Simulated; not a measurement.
# Sr3SnO: properties at the relaxed cell

An exercise on one series of results from a longer session: the logs are not shown, and one member is left open.

Program: an electronic-structure code. Level of theory: DFT PBE, scalar-relativistic, plane waves, PAW. These are calculated values, not measurements.

1 further run of the same task is left out (set aside as unsound or not needed).

### The starting structure

It takes space group Pm-3m (No. 221, cubic). Conventional cell: a = 5.174 Å, b = 5.174 Å, c = 5.174 Å, α = 90.00°, β = 90.00°, γ = 90.00°. Sr (site symmetry 4/mmm) is surrounded by 2 O at 2.59 Å. Sn (site symmetry m-3m) is surrounded by 12 Sr at 3.66 Å. O (site symmetry m-3m) has 6 Sr at 2.59 Å as nearest neighbours.

Coordinates:

```cif
data_structure
_symmetry_space_group_name_H-M 'P 1'
_symmetry_Int_Tables_number 1
_cell_length_a 5.1737
_cell_length_b 5.1737
_cell_length_c 5.1737
_cell_angle_alpha 90.000
_cell_angle_beta 90.000
_cell_angle_gamma 90.000
_cell_volume 138.49
loop_
_atom_site_label
_atom_site_type_symbol
_atom_site_fract_x
_atom_site_fract_y
_atom_site_fract_z
_atom_site_occupancy
Sr1 Sr 0.00000 0.50000 0.50000 1
Sr2 Sr 0.50000 0.00000 0.50000 1
Sr3 Sr 0.50000 0.50000 0.00000 1
Sn1 Sn 0.00000 0.00000 0.00000 1
O1 O 0.50000 0.50000 0.50000 1
```

It is the result of an earlier relaxation at this level (volume 27.70 Å³/atom; gap on the mesh: none (metal)).

Set-up of the first run:

Input file input.yaml:

```yaml
crystal:
  lattice:
    - [5.1736975198, 0.0, 0.0]
    - [0.0, 5.1736975198, 0.0]
    - [0.0, 0.0, 5.1736975198]
  atoms:
    - { symbol: Sr, position: [0.0, 0.5, 0.5] }
    - { symbol: Sr, position: [0.5, 0.0, 0.5] }
    - { symbol: Sr, position: [0.5, 0.5, 0.0] }
    - { symbol: Sn, position: [0.0, 0.0, 0.0] }
    - { symbol: O, position: [0.5, 0.5, 0.5] }
basis:
  ecutwfc: 420
kpoints:
  mp_grid: { grid: [8, 8, 8] }
hamiltonian:
  xc: pbesol
scf:
  occupations: { method: gaussian, width: 0.1 }
output:
  forces: true
  stress: true
  eigenvalues: true
relax:
  adjacent_minimum: "off"
  f_tol: 0.005
  max_steps: 50
  cell: { stress_tol: 0.05 }
```

Run with:

```sh
dft run input.yaml --threads 2 --pin off --max-ram 5120MiB --backend cpu --events-out ev --progress --plain --runs-dir out
```

Steps of the session up to this table: The cell under PBEsol; Relaxing with PBE+D3(BJ); Relaxing with LDA.

One table of the session follows, with a row left open; its other results are not shown here.

It belongs to the step «Relaxed cells side by side». 

| functional | a (Å) | b (Å) | c (Å) | volume (Å³/atom) |
| --- | --- | --- | --- | --- |
| PBE | 5.174 | 5.174 | 5.174 | 27.70 |
| PBEsol | 5.094 | 5.094 | 5.094 | 26.43 |
| PBE+D3(BJ) | ? | ? | ? | ? |
| LDA | 5.025 | 5.025 | 5.025 | 25.37 |

**Question.** Estimate the row for PBE+D3(BJ).

As computed: a (Å): 5.111; b (Å): 5.111; c (Å): 5.111; volume (Å³/atom): 26.71. In the column «a (Å)» it lies between PBEsol (5.094) and PBE (5.174).

Time and hardware: one of the runs behind this, the PBE cell relaxation (5 atoms in its input), took 18 s of wall time on 2 threads of Arm Neoverse V1. The host was shared with other jobs. The program was a development build.
